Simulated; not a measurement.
Wanted: the native input for a run.

| Quantity | Value |
| --- | --- |
| Task | relaxation of the atoms |
| Functional | PBE-LDA |
| Potentials or basis | all-electron LAPW, scalar-relativistic |
| Basis error allowed | 0.001 eV/atom |
| k mesh | 8 × 8 × 8 |
| Occupations | methfessel-paxton, width 0.01 eV |
| Spin | collinear spin, random start |
| Starting moments | [0.03, 0.0] μB |

Crystal: GeAs.

```
As Ge
1.0
    -1.78324    1.83983    3.12027
     1.87348   -1.81089    3.15805
     1.79711    1.82476   -3.10244
As Ge
1 1
Direct
  0.41595 0.41595 0.00000
  0.99805 0.99805 0.00000
```

The cell comes from a database or a generator and needn't be the stable form of this composition.

The cell isn't the ideal one: cell strained at random at fixed volume.

These files were run (other wordings do the same):

input.yaml

```yaml
crystal:
  lattice:
    - [-1.783243, 1.839834, 3.120275]
    - [1.873478, -1.810893, 3.158046]
    - [1.79711, 1.82476, -3.10244]
  atoms:
    - { symbol: As, position: [0.415946, 0.415946, 0.0], spin: 0.03 }
    - { symbol: Ge, position: [0.998054, 0.998054, 0.0] }
kpoints:
  mp_grid: { grid: [8, 8, 8] }
scf:
  occupations: { method: methfessel_paxton, width: 0.01 }
hamiltonian:
  xc: { exchange: pbe, correlation: lda }
  pseudopotentials: { kind: all_electron, lapw: { basis_error: 0.001 } }
magnetization:
  spin_polarized: true
output:
  forces: true
  stress: true
relax:
  f_tol: 0.01
  max_steps: 60
```

Potentials or basis: all-electron LAPW, scalar-relativistic.

Run with:

```console
$ dft run input.yaml --threads 1 --pin off --max-ram 2560MiB --backend cpu --events-out ev --progress --plain --runs-dir out
```

It gave:

```
Energy gained by relaxing    : 6.7 meV/atom
Ionic steps                  : 4
Pressure after relaxing      : 8.8 GPa
Largest force after relaxing : 0.006 eV/Å
Net moment                   : 0.00 μB per cell
Absolute moment              : 0.00 μB per cell
```

Caveat: the starting moments weren't kept.

Wall time 6.9 min on 1 thread of Intel(R) Xeon(R) 6975P-C (Granite Rapids), with other jobs on the host, peak memory 1.1 GiB.
